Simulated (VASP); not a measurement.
Crystal: Si.

```
CELL_PARAMETERS angstrom
0.00000 2.72185 2.72185
2.72185 0.00000 2.72185
2.72185 2.72185 0.00000
ATOMIC_POSITIONS crystal
Si 0.50000 0.50000 0.50000
Si 0.75000 0.75000 0.75000
```

Base run:

```yaml
Program: VASP 6.6.1
Functional: PBE
Potentials_or_basis: VASP PAW PBE potentials, release 64 (Si)
Cutoff: 520 eV
k_mesh: 8 × 8 × 8
Occupations: gaussian, width 0.021 eV
Spin: no spin polarisation
```

Its results: band gap on the k mesh 0.63 eV, indirect (least direct gap 2.56 eV); pressure 1.3 GPa.

Q: The run is repeated on the same cell with these changes: functional from PBE to revTPSS; occupations from gaussian, width 0.021 eV to fermi-dirac, width 0.05 eV. What comes out?

A: Band gap on the k mesh 0.60 eV, indirect (least direct gap 2.67 eV); pressure -0.3 GPa.

Caveats: the PAW data sets were made with another functional, which shifts forces and pressure a little (some runs).

A k mesh can miss the band edges.

Of two timed runs behind this (inputs of 2 atoms), the shorter took 15 s of wall time and the longer 2.6 min, on one MPI rank of Intel Xeon Platinum 8488C (Sapphire Rapids) or Intel Xeon Platinum 8559C (Emerald Rapids). The hosts were shared, so the times are rough.
